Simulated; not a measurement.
LaMg under changes of volume

One of the cells (31.167 Å³/atom); the others are scaled copies at fixed shape and fractional positions:

```
La Mg
1.0
     3.96500    0.00000    0.00000
     0.00000    3.96500    0.00000
     0.00000    0.00000    3.96500
La Mg
1 1
Cartesian
  1.9825 1.9825 1.9825
  0.0000 0.0000 0.0000
```

```yaml
Program: an electronic-structure code
Functional: PBEsol
Potentials_or_basis: all-electron LAPW, scalar-relativistic
Cutoff: 129 eV (chosen from the basis error)
Basis_error_allowed: 0.0005 eV/atom
k_mesh: 7 × 7 × 7
Occupations: fermi-dirac, width 0.05 eV
Spin: no spin polarisation
```

| volume (Å³/atom) | energy over the lowest point (meV/atom) | pressure (GPa) |
| --- | --- | --- |
| 29.297 | ? | ? |
| 29.921 | 0.00 | 0.2 |
| 30.544 | 0.83 | -0.6 |
| 31.167 | 4.41 | -1.2 |
| 31.791 | 10.48 | -1.8 |
| 32.414 | 18.82 | -2.4 |
| 33.037 | 29.25 | -2.9 |

Task: What does the run at 29.297 Å³/atom give?

Result: Energy over the lowest point 2.17 meV/atom; pressure 1.0 GPa.

Worked out: A Birch-Murnaghan fit of order 3 (a polynomial in V^(-2/3)) to the other rows has its minimum at 30.05 Å³/atom with B0 = V·E''(V) = 36 GPa and B' = 3.4. It gives 2.16 meV/atom at 29.297 Å³/atom, against the run's 2.17, and -dE/dV = 1.0 GPa, against 1.0.

Energies are extrapolated to zero smearing.

Run times: 7 timed runs behind this (PBEsol single point; inputs of 2 atoms) took 2.1 to 2.7 s of wall time each (median 2.2 s), on 2 threads of Arm Neoverse V2. Launch command: `dft run input.yaml --threads 2 --pin off --max-ram 6144MiB --backend cpu --events-out ev --progress --plain --runs-dir out`. The hosts were shared with other jobs. The program was a development build.
